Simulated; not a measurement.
# CuO (P4/mmm): a series of runs, part 2 of 2

## Step 6: Relaxation of cell and atoms, PBE, target pressure 20 GPa, at which the enthalpy is minimised

Input file input.yaml:

```yaml
crystal:
  lattice:
    - [4.160937, 0.0, 0.0]
    - [0.0, 4.160937, 0.0]
    - [0.0, 0.0, 3.887643]
  atoms:
    - { symbol: Cu, position: [0.5, 0.0, 0.5] }
    - { symbol: Cu, position: [0.0, 0.5, 0.5] }
    - { symbol: Cu, position: [0.0, 0.0, 0.0] }
    - { symbol: O, position: [0.0, 0.0, 0.5] }
    - { symbol: O, position: [0.5, 0.0, 0.0] }
    - { symbol: O, position: [0.0, 0.5, 0.0] }
hamiltonian:
  xc: pbe
  pseudopotentials: { kind: paw }
kpoints:
  mp_grid: { grid: [7, 7, 7] }
scf:
  occupations: { method: fermi_dirac, width: 0.05 }
output:
  forces: true
  stress: true
  eigenvalues: true
relax:
  f_tol: 0.01
  max_steps: 40
  cell: { stress_tol: 0.05, p_target: 20.0 }
```

Potentials or basis: built-in PAW.

Run with:

```bash
$ dft run input.yaml --threads 2 --pin off --max-ram 5632MiB --backend cpu --events-out ev --progress --plain --runs-dir out
```

The log of the run:

```text
Warning: RAYON_NUM_THREADS=2 ignored (pool sized by the plan → 2); use --threads N
Engine: dft, aarch64-unknown-linux-gnu
Pseudopotentials: kind: paw
Pseudopotential: Cu, paw, valence charge 19, recommended cutoff 420 eV (normal), Cu.paw
Pseudopotential: O, paw, valence charge 6, recommended cutoff 420 eV (normal), O.paw
Functional definition: PBE
  parameter kappa = 0.804
  parameter beta = 0.06672455060314922
  exchange = pbe_x(kappa = kappa, mu = beta*pi^2/3)
  correlation = pbe_c(beta = beta)
Crystal: 6 atoms, lattice volume = 67.308 Å³
Basis set: ecut = 420 eV, 1309 PW (Γ), exchange–correlation on 60×60×54 points (8 copies of the dense FFT grid, shifted against one another)
Bands: 45, of which v1, the nominal top of the filled ones, is band 38 counted from 1 (37 counted from 0)
Symmetry: 16 space group operations
Space group: P4/mmm (ITA 123), of the structure as read, at distance tolerance 4.1e-5 Å
k-points: 40 of 343
Non-local potential: Cu, projectors of the file, l = 0: 3, l = 1: 2, l = 2: 3, l = 3: 1
Non-local potential: O, projectors of the file, l = 0: 2, l = 1: 2, l = 2: 1
PAW form: soft (Blöchl's): semilocal exchange-correlation on the pseudo side does not see the compensation charge
PAW one-centre angular grid: Cu, 590 points (default); XC on 64 Gauss nodes
PAW one-centre angular grid: O, 110 points (default); XC on 64 Gauss nodes
Initial density: superposition of atomic densities (neutral atoms: chi_scale 0, normalization atom), corrected by the library's trained network
Initial wavefunctions: pseudopotential atomic-orbital guess
Functional: x = pbe(κ = 0.804, μ = 0.2195149727645171), c = pbe(β = 0.06672455060314922)
SCF iter   1: F=—  HF=-21572.179108 eV  |F-HF|=—  |Δ(HF+E_count)|=         —  Δρ=7.13e-3  dr2=2.94e-2  ethr=1.77e-3  ⟨swp⟩=6.1  Hψ=6403  notcnv=0  defer=5
preconditioner: auto → LDOS  [metal: Δε(μ)=0.016 eV  Ē_g=11.036 eV  σ=0.050 eV  W_gap=0.08  n_scr=26 (ndim 8)  ℏωp=32.3 eV  f_vac=0.127  D(μ)=3.55/eV (n_scr^D=30)  β→1.0]
SCF iter   2: F=—  HF=-21572.177680 eV  |F-HF|=—  |Δ(HF+E_count)|=   1.43e-3  Δρ=2.45e-3  dr2=2.02e-3  ethr=3.92e-5  ⟨swp⟩=2.0  Hψ=3042  notcnv=0  defer=65
SCF iter   3: F=—  HF=-21572.178759 eV  |F-HF|=—  |Δ(HF+E_count)|=   1.08e-3  Δρ=3.48e-3  dr2=4.73e-3  ethr=2.69e-6  ⟨swp⟩=2.0  Hψ=3362  notcnv=0  defer=65
SCF iter   4: F=—  HF=-21572.177560 eV  |F-HF|=—  |Δ(HF+E_count)|=   1.20e-3  Δρ=4.28e-4  dr2=1.10e-4  ethr=2.69e-6  ⟨swp⟩=2.0  Hψ=3107  notcnv=0  defer=65
SCF iter   5: F=—  HF=-21572.177557 eV  |F-HF|=—  |Δ(HF+E_count)|=   3.52e-6  Δρ=1.36e-4  dr2=9.66e-6  ethr=1.47e-7  ⟨swp⟩=2.4  Hψ=2494  notcnv=0  defer=65
SCF iter   6: F=—  HF=-21572.177472 eV  |F-HF|=—  |Δ(HF+E_count)|=   8.43e-5  Δρ=3.77e-5  dr2=8.26e-7  ethr=1.29e-8  ⟨swp⟩=2.1  Hψ=2779  notcnv=0  defer=65
SCF iter   7: F=—  HF=-21572.177472 eV  |F-HF|=—  |Δ(HF+E_count)|=   3.34e-8  Δρ=2.21e-5  dr2=2.50e-7  ethr=1.10e-9  ⟨swp⟩=1.2  Hψ=1753  notcnv=0  defer=65
SCF iter   8: F=-21572.177472 eV  HF=-21572.177472 eV  |F-HF|=9.54e-8  |Δ(HF+E_count)|=   1.11e-8  Δρ=1.32e-5  dr2=8.29e-8  ethr=1.33e-10  ⟨swp⟩=8.8  Hψ=6720  notcnv=0
SCF 1 converged in 8 iterations: F = -21572.177472 eV  dr2 = 8.29e-8
relax step   1: F+E_penalty+E_count = -21572.17747224 eV  Δ(F+E_penalty+E_count) = +0.000e0 eV  max|allowed force component| = 5.882e-28 eV/Å  Δτ_max = 0.0000 Å  P = +1.754 GPa  Ω = 67.308 Å³  (8 SCF iters, dr2 threshold 1.00e-7 eV, accepted)
Crystal: 6 atoms, lattice volume = 63.143 Å³
[... 93 lines left out ...]
relax step   8: F+E_penalty+E_count = -21571.72667656 eV  Δ(F+E_penalty+E_count) = +6.883e-4 eV  max|allowed force component| = 1.244e-28 eV/Å  Δτ_max = 0.0000 Å  P = +19.994 GPa  Ω = 60.009 Å³  stress off target by 8.78e-3 GPa  SCF on the basis re-selected at this cell (its energy is not comparable with the rows above)  (8 SCF iters)
basis re-selected at this cell: Δ(F+E_penalty+E_count) = +6.883e-4 eV, ΔP = -0.012 GPa vs the last step (what re-selecting the basis moved, of the pressure what is left beyond the Pulay correction that the steps carried, after the strain that the cell walked since its last selection, with what the two solves' SCF thresholds leave and, on support functions, any second-order correction that the steps lacked; it is no measure of the basis error at this ecutwfc). This SCF's stress stands 8.78e-3 GPa from its target on what of the cell is left free (relax.cell.stress_tol is 5.00e-2 GPa) and its largest allowed force component is 1.24e-28 eV/Å (relax.f_tol is 1.00e-2 eV/Å): within both
SCF converged after 8 iterations
Free energy (F): -21571.726677 eV
Harris-Foulkes:  -21571.726677 eV  (|F-HF|=4.00e-11)
Internal energy: -21571.704627 eV  (E = F + TS)
E sigma→0 (E₀):  -21571.715652 eV
Entropy (-TS):   -0.022050 eV (-3.675 meV/atom)
Fermi energy:    12.119439 eV
--- Per-component energies (eV) ---
  E_band       = -1289.851484
  E_kinetic    = 1421.037241
  E_local      = -15373.443352  (includes V_loc(G=0)·N_el)
  E_nonlocal   = 1321.747641
  E_hartree    = 6712.461359
  E_xc         = -487.829323
  E_vxc        = -626.499933  (∫ρ·V_xc dr)
  E_paw        = -5461.006743  (= ΣΔE_a)
  E_vpaw       = -1457.624427  (= ΣTr[D̂ρ^β])
  E_aug_tail   = 0.008533  (compensation charges beyond the density's cutoff)
  E_ewald      = -9704.679982
  E_smearing   = -0.022050  (= −TS)
  E_closure    = 0.000000  (closes the sum)
  Σ components = -21571.726677   (vs F -21571.726677, Δ=0.00e0)
--- Forces (eV/Å), atoms counted from 1 ---
  atom   1  Cu     0.00000000     0.00000000     0.00000000
  atom   2  Cu    -0.00000000     0.00000000     0.00000000
  atom   3  Cu     0.00000000    -0.00000000     0.00000000
  atom   4  O      0.00000000     0.00000000     0.00000000
  atom   5  O      0.00000000     0.00000000     0.00000000
  atom   6  O      0.00000000    -0.00000000     0.00000000
  max |Σ_I F_I| component: 1.63e-28 eV/Å
--- Stress (GPa, compression-positive) ---
       19.991219       0.000000       0.000000
        0.000000      19.991219       0.000000
        0.000000       0.000000      19.999269
  P = ⅓ Tr σ = 19.9939 GPa (199.939 kbar)
--- Band table (eV; the first three rows and the last of 40) ---
  k-point 0: bands = ["-100.8479", "-100.3087", "-100.3061", "-58.2258", "-58.2258", "-58.2169", "-57.7899", "-57.7899", "-57.7706", "-57.7680", "-57.5340", "-57.5340", "-8.7078", "-6.2974", "-5.6241", "5.3036", "5.5332", "5.5332", "8.2976", "8.2976", "8.5814", "8.6469", "8.6696", "8.6807", "8.6807", "8.9978", "9.4373", "9.4563", "9.5457", "9.8229", "9.8229", "10.0633", "10.1606", "10.1606", "10.4172", "10.5141", "10.5244", "10.5244", "10.7094", "13.5024", "18.9141", "20.5464", "21.3953", "21.3953", "23.7510"]
  k-point 1: bands = ["-100.8479", "-100.3087", "-100.3061", "-58.2258", "-58.2258", "-58.2168", "-57.7900", "-57.7900", "-57.7707", "-57.7680", "-57.5340", "-57.5340", "-8.6366", "-6.3166", "-5.5825", "5.0864", "5.5603", "5.5603", "7.7649", "7.7649", "7.8595", "7.9313", "8.6134", "8.6864", "9.1707", "9.1707", "9.4054", "9.5884", "9.5884", "9.6698", "10.0541", "10.1900", "10.1900", "10.2217", "10.4173", "10.8791", "10.8793", "10.8793", "11.0213", "14.1216", "19.2131", "20.9584", "21.1437", "21.1437", "22.6221"]
  k-point 2: bands = ["-100.8479", "-100.3087", "-100.3061", "-58.2256", "-58.2256", "-58.2167", "-57.7901", "-57.7901", "-57.7710", "-57.7680", "-57.5340", "-57.5340", "-8.4626", "-6.3752", "-5.4864", "4.7428", "5.6416", "5.6416", "6.5338", "6.9638", "7.1714", "7.1714", "8.6970", "8.7218", "9.1999", "9.1999", "9.3222", "9.7047", "9.7047", "9.7543", "10.0087", "10.3723", "10.3723", "10.4177", "10.7863", "11.1355", "11.3743", "11.3743", "11.7212", "15.5285", "19.7566", "20.6141", "20.6141", "21.8150", "22.0640"]
  k-point 39: bands = ["-100.8479", "-100.3074", "-100.3073", "-58.2259", "-58.2259", "-58.2173", "-57.8008", "-57.7783", "-57.7693", "-57.7692", "-57.5445", "-57.5243", "-7.9435", "-5.7547", "-5.6991", "3.3653", "3.8228", "3.8266", "6.1148", "6.2616", "6.2779", "6.3054", "6.6117", "9.3880", "9.3927", "9.4545", "9.7391", "9.8388", "9.8458", "9.9963", "10.4891", "10.7583", "10.9773", "11.4758", "12.1352", "13.1198", "13.4126", "13.4338", "13.6146", "13.8374", "19.4464", "20.7407", "20.7648", "21.8078", "21.8316"]
--- Relaxed structure (6 steps of the walk, 6 accepted, 2 SCFs on fresh bases) ---
  F+E_penalty+E_count = -21571.72667656 eV   max|allowed force component| = 1.244e-28 eV/Å   (the final SCF, on the basis selected at the relaxed cell)
  cell:  # Å, volume = 60.0094 Å³
    - [3.9374963158171585, 1.1450867056944668e-33, -2.9550620536743185e-33]
    - [1.9331033633766805e-33, 3.9374963158171585, -1.021959102931621e-33]
    - [-2.760966144703429e-33, -9.548359306565796e-34, 3.8706058692589114]
  atoms:
    - { symbol: Cu, position: [0.49999999999999994, -1.3560342018990649e-37, 0.49999999999999994] }
    - { symbol: Cu, position: [-1.0759848884943093e-33, 0.49999999999999994, 0.49999999999999994] }
    - { symbol: Cu, position: [1.2560775307915112e-33, 1.1074279315508423e-35, 0.0] }
    - { symbol: O, position: [-4.800304573297347e-34, -1.0079854234115833e-35, 0.49999999999999994] }
    - { symbol: O, position: [0.49999999999999994, -7.277383550191278e-36, 0.0] }
    - { symbol: O, position: [6.901140560589357e-34, 0.49999999999999994, 2.1382117680737565e-50] }
```

Wall time 33 s (2 threads of Arm Neoverse V1, shared host); peak memory 0.41 GiB.

What came out:

| Quantity | Value |
| --- | --- |
| Free energy | -21571.7267 eV |
| Relaxed volume | 10.00 Å³/atom |
| Relaxed cell | a = 3.937 Å, b = 3.937 Å, c = 3.871 Å, α = 90.00°, β = 90.00°, γ = 90.00° |
| Space group after relaxing (to 0.05 Å) | P4/mmm (No. 123) |
| Energy change on relaxing (the enthalpy is what falls) | +75.1 meV/atom |
| Ionic steps | 8 |
| Pressure after relaxing | 20.0 GPa |
| Band gap on the k mesh | none (metal or under the smearing width) |

Step by step:
```csv
step,energy change (eV),largest force (eV/Å),volume (Å³)
1,0.0000,0.0000,67.31
2,0.1502,0.0000,63.14
3,0.4827,0.0000,59.67
4,0.4141,0.0000,60.16
5,0.4146,0.0000,60.16
6,0.4328,0.0000,60.16
7,0.4501,0.0000,60.01
8,0.4508,0.0000,60.01
```

Final structure:
```xyz
6
Lattice="3.9375 0.0000 0.0000 0.0000 3.9375 0.0000 0.0000 0.0000 3.8706" Properties=species:S:1:pos:R:3 pbc="T T T"
Cu    1.9687    0.0000    1.9353
Cu    0.0000    1.9687    1.9353
Cu    0.0000    0.0000    0.0000
O     0.0000    0.0000    1.9353
O     1.9687    0.0000    0.0000
O     0.0000    1.9687    0.0000
```

Levels at points of the mesh, in eV from the Fermi level:
| k point | band 35 | band 36 | band 37 | band 38 | band 39 | band 40 | band 41 | band 42 |
| --- | --- | --- | --- | --- | --- | --- | --- | --- |
| (0.00, 0.00, 0.00) | -1.70 | -1.61 | -1.59 | -1.59 | -1.41 | 1.38 | 6.79 | 8.43 |

Caveat: the plane-wave basis is chosen anew once the cell has moved, so the energies of steps on either side of that aren't comparable; the pressure holds a Pulay correction of +0.7 GPa for the finite cutoff; an odd number of electrons without spin polarisation forces a metal; a magnetic or distorted state may lie lower; the run has no spin polarisation; semilocal functionals often make such compounds metallic where correlation or magnetic order opens a gap, which also shifts bond lengths. With open d or f shells a metallic result of PBE can be an artefact of self-interaction; +U or a hybrid may open a gap.

## Step 7: Summary

```csv
cell,target pressure (GPa),gap on the mesh (eV),pressure (GPa)
relaxed,0,none,0.0
relaxed to 2 GPa,2,none,2.0
relaxed to 5 GPa,5,none,5.0
relaxed to 10 GPa,10,none,10.0
relaxed to 20 GPa,20,none,20.0
```

Alike in all rows: task relaxation of cell and atoms; level PBE; potentials or basis built-in PAW; no spin polarisation; k mesh 7 × 7 × 7; cutoff (eV) 420; smearing fermi-dirac 0.05 eV.

Caveats: the plane-wave basis is chosen anew once the cell has moved, so the energies of steps on either side of that aren't comparable; an odd number of electrons without spin polarisation forces a metal; a magnetic or distorted state may lie lower; the run has no spin polarisation; semilocal functionals often make such compounds metallic where correlation or magnetic order opens a gap, which also shifts bond lengths.

Absolute energies hang on the potentials; compare differences alone.
